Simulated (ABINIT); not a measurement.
**WN2: single point with PBE**

Crystal: WN2.

```xyz
3
Lattice="2.9164 0.0000 0.0000 -1.4582 2.5257 0.0000 0.0000 0.0000 3.9011" Properties=species:S:1:pos:R:3 pbc="T T T"
W     1.3959    0.8423    1.9452
N     0.0037   -0.0131    0.7233
N    -0.0049    0.0442    3.2133
```

The cell comes from a database or a generator and needn't be the stable form of this composition.

The cell isn't the ideal one: atoms moved at random, drawn with an rms of 0.05 Å.

| Property | Result |
| --- | --- |
| Program | ABINIT 10.8.3 (patched build) |
| Task | single point |
| Functional | PBE |
| Potentials or basis | JTH PAW PBE v2.0 |
| Cutoff | 707 eV |
| k mesh | 10 × 10 × 7 |
| Occupations | fermi-dirac, width 0.05 eV |
| Spin | no spin polarisation |

```yaml
Pressure: 5.0 GPa
Largest_force: 2.073 eV/Å
Band_gap_on_the_k_mesh: 1.18 eV, indirect (least direct gap 1.36 eV)
Valence_electrons_inside_the_program's_atomic_spheres: W 11.93; N 2.58
```

Forces on the atoms (eV/Å):
```
W    1.706  0.389  1.112
N   -0.928  0.348 -0.637
N   -0.777 -0.737 -0.475
```

Stress tensor (GPa, compression positive):
```
 4.70  1.90  0.41
 1.90  4.17 -2.86
 0.41 -2.86  6.09
```

Levels at points of the mesh, in eV from the valence-band top:
```tsv
k point	band 8	band 9	band 10	band 11	band 12	band 13	band 14	band 15	band 16
(0.00, 0.00, 0.00)	-6.03	-5.89	-2.36	-1.59	-0.97	1.18	1.56	3.63	3.99
(0.50, 0.00, 0.00)	-8.40	-4.87	-3.61	-2.81	-2.29	3.24	3.47	5.58	7.13
(0.00, 0.50, 0.00)	-8.39	-4.94	-3.78	-3.04	-2.04	3.24	3.58	5.38	7.45
(0.50, 0.50, 0.00)	-8.39	-4.95	-3.90	-3.14	-1.94	3.29	3.58	5.34	7.55
```

Run time: 4.1 min on 1 thread of Intel(R) Xeon(R) Platinum 8488C (Sapphire Rapids), with other jobs on the host, peak memory 0.33 GiB.

Caveat: spin-orbit coupling is left out, which moves the levels of the heavy elements; an odd mesh through Γ misses points on the zone boundary, where band edges often lie.
